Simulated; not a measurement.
NbCo2:

```xyz
6
Lattice="0.0000 3.3870 3.3870 3.3870 0.0000 3.3870 3.3870 3.3870 0.0000" Properties=species:S:1:pos:R:3 pbc="T T T"
Nb    5.0805    5.0805    5.0805
Nb    3.3870    3.3870    3.3870
Co    2.5402    0.8468    2.5402
Co    2.5402    2.5402    0.8468
Co    0.8468    2.5402    2.5402
Co    0.8468    0.8468    0.8468
```

Base run:

```yaml
Program: an electronic-structure code
Functional: PBEsol
Potentials_or_basis: built-in PAW
Cutoff: "420 eV (not typed: the program's choice for these potentials)"
k_mesh: 6 × 6 × 6
Occupations: fermi-dirac, width 0.05 eV
Spin: collinear spin, ferromagnetic start
Starting_moments: "[0.0, 0.0, 4.0, 4.0, 4.0, 4.0] μB"
Fixed_moment: 16 μB
```

Its results: pressure 28.2 GPa; site moments Nb +1.80; Co +2.51 μB.

The run is repeated on the same cell with these changes: fixed moment from 16 μB to 2 μB; moments at the start from [0.0, 0.0, 4.0, 4.0, 4.0, 4.0] to [0.0, 0.0, 0.5, 0.5, 0.5, 0.5]. What comes out?

Pressure -12.2 GPa; site moments Nb +0.00; Co +0.50 μB.

Caveats: the total moment is fixed, so each spin has its own Fermi level; the PAW data sets come from PBE, with cores solved anew for the run's functional, which leaves a small shift of forces and pressure; the thresholds are loose for stress; the pressure on the cell as given is tens of GPa (some runs).

Of two timed runs behind this (PBEsol single point; inputs of 6 atoms), the shorter took 2.6 s of wall time and the longer 2.7 s, on 2 threads of AMD EPYC 9R45 (Zen 5). Launch command: `dft run input.yaml --threads 2 --pin off --max-ram 5632MiB --backend cpu --events-out ev --progress --plain --runs-dir out`. The hosts were shared, so the times are rough. The program was a development build.
